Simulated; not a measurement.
BaCuGe under changes of volume

One of the cells (26.115 Å³/atom); the others are scaled copies at fixed shape and fractional positions:

```
Ba Ge Cu
1.0
     4.23432    0.00000    0.00000
    -2.11716    3.66703    0.00000
     0.00000    0.00000    5.04550
Ba Ge Cu
1 1 1
Direct
  0.00000 0.00000 0.00000
  0.66667 0.33333 0.50000
  0.33333 0.66667 0.50000
```

The cell comes from a database or a generator and needn't be the stable form of this composition.

| Quantity | Value |
| --- | --- |
| Program | unnamed code |
| Functional | PBE |
| Potentials or basis | built-in PAW |
| Cutoff | 420 eV (not typed: the program's choice for these potentials) |
| k mesh | 7 × 7 × 5 |
| Occupations | fermi-dirac, width 0.05 eV |
| Spin | no spin polarisation |

```csv
volume (Å³/atom),energy over the lowest point (meV/atom),pressure (GPa)
24.548,24.06,4.2
25.070,12.45,2.9
25.592,?,?
26.115,0.81,0.7
26.637,0.00,-0.2
27.159,2.09,-1.1
27.681,6.76,-1.8
```

**Question.** What does the run at 25.592 Å³/atom give?

**Answer.** Energy over the lowest point 4.84 meV/atom; pressure 1.8 GPa.

Worked out: A Birch-Murnaghan fit of order 3 (a polynomial in V^(-2/3)) to the other rows has its minimum at 26.51 Å³/atom with B0 = V·E''(V) = 46 GPa and B' = 4.5 at fixed shape and positions, which overstates the stiffness. It gives 4.84 meV/atom at 25.592 Å³/atom, against the run's 4.84, and -dE/dV = 1.8 GPa, against 1.8.

Energies are extrapolated to zero smearing.

Time and hardware: 7 timed runs behind this (PBE single point; inputs of 3 atoms) took 0.94 to 1.4 s of wall time each (median 1.1 s), on 2 threads of AMD EPYC 9B45 (Zen 5). Launch command: `dft run input.yaml --threads 2 --pin off --max-ram 5120MiB --backend cpu --events-out ev --progress --plain --runs-dir out`. The hosts were shared, and the program was a development build.
